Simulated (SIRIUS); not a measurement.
## B2W under changes of volume

One of the cells (8.191 Å³/atom); the others are scaled copies at fixed shape and fractional positions:

```xyz
3
Lattice="3.0400 0.0000 0.0000 -1.5200 2.6327 0.0000 0.0000 0.0000 3.0702" Properties=species:S:1:pos:R:3 pbc="T T T"
W     0.0000    0.0000    0.0000
B     1.5200    0.8776    1.5351
B     0.0000    1.7551    1.5351
```

| Item | Value |
| --- | --- |
| Program | SIRIUS 7.10.0 |
| Functional | PBE |
| Potentials or basis | PseudoDojo 0.4.1 PBE standard (scalar relativistic) |
| Cutoff | 1054 eV |
| Density cutoff | 4214 eV |
| k mesh | 10 × 10 × 9 |
| Occupations | fermi-dirac, width 0.05 eV |
| Spin | no spin polarisation |

```csv
volume (Å³/atom),energy over the lowest point (meV/atom),pressure (GPa)
7.548,234.97,70.6
7.709,170.22,58.6
7.870,117.00,47.6
8.191,41.08,28.6
8.351,?,?
8.512,0.00,12.8
```

Q: What does the run at 8.351 Å³/atom give?

A: Energy over the lowest point 16.59 meV/atom; pressure 20.3 GPa.

Worked out: A Birch-Murnaghan fit of order 3 (a polynomial in V^(-2/3)) to the other rows has no minimum within the range. It gives 16.64 meV/atom at 8.351 Å³/atom, against the run's 16.59, and -dE/dV = 20.4 GPa, against 20.3.

Energies are extrapolated to zero smearing.

Cost: 6 timed runs behind this (PBE single point; inputs of 3 atoms) took 75 to 83 s of wall time each (median 80 s), on one thread of Arm Neoverse V1. The hosts were shared with other jobs, which can slow a run.
